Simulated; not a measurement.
## LaS: equation of state with PBEsol+D3(BJ)

Crystal: LaS.

```
La S
1.0
     0.00000    2.92700    2.92700
     2.92700    0.00000    2.92700
     2.92700    2.92700    0.00000
La S
1 1
Direct
  0.00000 0.00000 0.00000
  0.50000 0.50000 0.50000
```

| Item | Value |
| --- | --- |
| Program | unnamed code |
| Task | equation of state |
| Functional | PBEsol |
| Dispersion | D3(BJ) |
| Potentials or basis | built-in PAW |
| Cutoff | 420 eV |
| Density cutoff | 1680 eV |
| k mesh | 8 × 8 × 8 |
| Occupations | fermi-dirac, width 0.05 eV |
| Spin | no spin polarisation |

* Equilibrium volume: 23.66 Å³/atom (rough: see the caveat)
* Bulk modulus: 98 GPa (rough)

Energy against volume, from the lowest point:
```
volume (Å³/atom)  energy (meV/atom)
          23.572               0.00
          24.074               1.97
          24.575               9.83
          25.077              22.92
          25.578              40.66
          26.080              62.55
          26.581              88.10
```

All runs of the series together: 6 s on 2 threads of Arm Neoverse V1 (shared host).

Caveat: the minimum lies near or beyond the end of the volumes run. Spin-orbit coupling is left out, which matters for the levels of La.
